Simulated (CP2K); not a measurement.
NiO:

```
CELL_PARAMETERS angstrom
2.94991 0.00000 0.00000
1.47496 2.55470 0.00000
1.47496 0.85157 2.40859
ATOMIC_POSITIONS crystal
Ni 0.00000 0.00000 0.00000
O 0.50000 0.50000 0.50000
```

```yaml
Program: CP2K 2026.2
Task: single point
Functional: PBE
Potentials_or_basis: GTH_POTENTIALS Ni GTH-PBE-q18; POTENTIAL_UZH O GTH-PBE-q6; TZVP-MOLOPT-SR-GTH, TZVP-MOLOPT-PBE-GTH basis
Density_cutoff: 8163 eV
k_mesh: 11 × 11 × 11
Occupations: fermi-dirac, width 0.05 eV
Spin: collinear spin, ferromagnetic start
Starting_moments: "[1.0, 0.0] μB"
```

On this cell: pressure 9.0 GPa; largest force zero by symmetry; net moment 1.92 μB per cell; site moments Ni +1.62; O +0.30 μB.

The same run follows on a disturbed copy (atoms moved at random, drawn with an rms of 0.05 Å):

```
Ni O
1.0
     2.94991    0.00000    0.00000
     1.47496    2.55470    0.00000
     1.47496    0.85157    2.40859
Ni O
1 1
Cartesian
  0.0030 -0.0261 0.0470
  2.9430 1.6823 1.1948
```

**Question.** What changes?

**Answer.** The energy moves by +1.6 meV/atom; pressure 9.4 GPa; largest force 0.111 eV/Å; net moment 1.94 μB per cell; site moments Ni +1.63; O +0.31 μB.

Forces on the atoms (eV/Å):
```
Ni  -0.034 -0.017 -0.096
O    0.022 -0.019  0.107
```

Stress tensor (GPa, compression positive):
```
 9.52 -0.08  0.22
-0.08  9.35 -0.09
 0.22 -0.09  9.44
```

The forces don't sum to zero, so they hold noise of the program's grid.

Caveats: the basis of atomic orbitals isn't converged, which shifts pressures, moduli and gaps; a cell with one magnetic atom can't hold antiferromagnetic order, which such compounds often take.

Time and hardware: of two timed runs behind this (PBE single point; inputs of 2 atoms), the shorter took 12 min of wall time and the longer 15 min, on one thread of AMD EPYC 7R43 (Zen 3). Launch command: `OMP_NUM_THREADS=1 cp2k.psmp -i nio_scf.inp -o nio_scf.out`. The hosts were shared, so the times are rough.
